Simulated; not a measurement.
**Hf$_{2}$Au: levels along high-symmetry lines**

```
Hf Au
1.0
    -1.61545    1.61545    5.80285
     1.61545   -1.61545    5.80285
     1.61545    1.61545   -5.80285
Hf Au
2 1
Cartesian
  0.0000 0.0000 3.9459
  0.0000 0.0000 7.6598
  0.0000 0.0000 0.0000
```

Atoms are numbered in the order listed.

The conventional cell has a = 3.231 Å, b = 3.231 Å, c = 11.606 Å, α = 90.00°, β = 90.00°, γ = 90.00°. Around Hf (atom 1) lie 4 Au at 2.94 Å and 8 Hf at 3.10 to 3.23 Å. Au (atom 3) is surrounded by 8 Hf at 2.94 Å and 4 Au at 3.23 Å.

The cell is COD entry 1510176, as deposited and not checked against the literature; nothing was relaxed.

Spin polarisation is left out, and whether a magnetic state lies lower isn't shown here.

No spin–orbit coupling, which matters for the heavy atoms here.

These are results of DFT, PBEsol, all-electron LAPW, scalar-relativistic, not measurements.

Numerical set-up: a Γ-centred 14×14×14 k mesh, Fermi–Dirac smearing of 0.05 eV, basis error target 0.5 meV/atom, no spin polarisation.

Points in fractions of the reciprocal vectors of this cell: Γ (0, 0, 0), X (0, 0, 0.5), P (0.25, 0.25, 0.25), N (0, 0.5, 0), M (0.5, 0.5, -0.5), S (0.269, 0.731, -0.269), S0 (-0.269, 0.269, 0.269). The path runs Γ–X–P–N–Γ–M–S–S0–Γ. Energies are in eV from the Fermi level; (×n) counts levels within 4 meV of each other, which need not be degenerate by symmetry.

Q: Metal or insulator at this level of theory?

A: No gap opens: metallic or semimetallic.

Q: Tabulate bands 61 to 66, counted from the lowest band of the run, along the path.

A: 
```
k (1/Å)  point  band 61  band 62  band 63  band 64  band 65  band 66
   0.00      Γ    -3.82    -1.73    -1.33     0.94     2.28     2.28
   0.20           -3.51    -1.58    -1.45     0.97     1.59     2.19
   0.39           -2.80    -1.70    -1.21     1.00     1.09     1.92
   0.59           -1.97    -1.83    -0.83     0.91     0.96     1.54
   0.79           -1.68    -1.56    -0.62     0.53     0.85     1.37
   0.98           -1.89    -1.36    -0.59    -0.08     0.44     2.41
   1.18           -2.38    -1.47    -0.74    -0.61     0.75     2.26
   1.38      X    -2.11    -2.00    -1.08    -0.62     1.14     2.12
   1.41           -2.10    -2.00    -1.12    -0.57     1.12     2.13
   1.45           -2.08    -2.00    -1.23    -0.44     1.06     2.16
   1.49           -2.05    -2.00    -1.35    -0.29     0.97     2.22
   1.53           -2.01    -2.00    -1.47    -0.12     0.85     2.29
   1.57           -2.01    -1.94    -1.58     0.05     0.71     2.38
   1.61           -2.02    -1.87    -1.69     0.22     0.56     2.46
   1.65      P    -2.02    -1.78    -1.78     0.39     0.39     2.49
   1.78           -2.32    -1.72    -1.54     0.12     0.43     2.73
   1.92           -2.39    -1.53    -1.41    -0.46     0.51     2.87
   2.06           -2.40    -1.42    -1.28    -0.95     0.59     2.24
   2.20           -2.61    -1.47    -1.16    -0.80     0.64     1.56
   2.34           -2.61    -1.53    -0.99    -0.42     0.73     1.02
   2.48           -2.60    -1.57    -0.85    -0.09     0.72     0.90
   2.62      N    -2.60    -1.59    -0.82     0.05     0.64     1.06
   2.76           -2.50    -1.65    -0.58     0.01     0.69     1.13
   2.91           -2.53    -1.66    -0.53     0.31     0.82     1.23
   3.05           -2.74    -1.62    -0.80     0.70     1.06     1.30
   3.19           -3.04    -1.57    -1.12     0.89     1.21     1.55
   3.34           -3.38    -1.48    -1.41     1.01     1.33     2.02
   3.48           -3.68    -1.65    -1.37     0.95     1.80     2.20
   3.63      Γ    -3.82    -1.73    -1.33     0.94     2.28     2.28
   3.70           -3.94    -1.71    -1.25     0.91     2.17     2.17
   3.78           -4.23    -1.65    -1.08     0.84     1.97     1.97
   3.86           -4.23    -1.56    -0.89     0.73     1.77     1.77
   3.94           -4.22    -1.45    -0.72     0.59     1.60     1.60
   4.01           -4.22    -1.34    -0.59     0.46     1.48     1.48
   4.09           -4.22    -1.26    -0.52     0.36     1.40     1.40
   4.17      M    -4.22    -1.22    -0.50     0.32     1.38     1.38
   4.30           -4.26    -1.20    -0.48     0.39     1.35     1.45
   4.43           -4.38    -1.14    -0.42     0.59     1.27     1.64
   4.55           -4.17    -1.08    -0.32     0.75     1.09     1.87
   4.68           -3.66    -1.06    -0.23     0.60     0.73     1.69
   4.81           -3.04    -1.15    -0.33     0.22     0.37     1.66
   4.94           -2.43    -1.59    -0.59    -0.08     0.37     1.52
   5.07      S    -2.29    -1.95    -0.58    -0.24     0.51     1.29
   5.15           -2.42    -1.84    -0.63    -0.16     0.54     1.24
   5.23           -2.54    -1.69    -0.74    -0.03     0.57     1.15
   5.31           -2.59    -1.60    -0.81     0.04     0.63     1.08
   5.39           -2.59    -1.60    -0.81     0.04     0.63     1.08
   5.47           -2.54    -1.69    -0.74    -0.03     0.57     1.15
   5.55           -2.42    -1.84    -0.63    -0.16     0.54     1.24
   5.63     S0    -2.29    -1.95    -0.58    -0.24     0.51     1.29
   5.78           -2.61    -1.72    -0.34    -0.26     0.76     1.08
   5.93           -2.45    -1.78    -0.56     0.30     0.97     1.05
   6.08           -2.21    -2.11    -0.82     0.85     0.92     1.23
   6.23           -2.63    -1.92    -1.09     0.89     1.20     1.49
   6.38           -3.19    -1.62    -1.40     1.06     1.22     2.00
   6.53           -3.63    -1.64    -1.40     0.96     1.75     2.22
   6.68      Γ    -3.82    -1.73    -1.33     0.94     2.28     2.28
```

The run behind this (3 atoms in its input) took 7 min on one thread of Arm Neoverse V2, with a peak memory of 2.2 GiB. Command: `dft run input.yaml --threads 1 --pin off --max-ram 4096MiB --backend cpu --events-out ev --progress --plain --runs-dir out`. The host was shared, so the time is rough. The program was a development build.
